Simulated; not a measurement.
## ¹¹B fingerprints of the forms of NaBH4

Computed with an electronic-structure code: DFT, PBE, plane waves and PAW, scalar-relativistic, 420 eV cutoff. Q(¹¹B) = 40.59 mb, I = 3/2. The cells come from the Materials Project (computed, not necessarily observed phases), with the atoms as given or relaxed (PBE, cell held). Spin–orbit coupling is left out.

Question: Rank the structures by their largest ¹¹B |C_Q|, smallest first.
A. Pnma, 24 atoms in the cell run; B site: 4 H at 1.22–1.24 Å
B. P-43m, 24 atoms in the cell run; B sites: (1) 4 H at 1.23 Å. (2) 4 H at 1.22 Å.

Answer: B (≈0 MHz), A (0.293 MHz).

Of two timed runs behind this (inputs of 24 atoms), the shorter took 23 s of wall time and the longer 26 s, on one thread of Arm Neoverse V1 or Arm Neoverse V2. The hosts were shared, so the times are rough. The program was a development build.
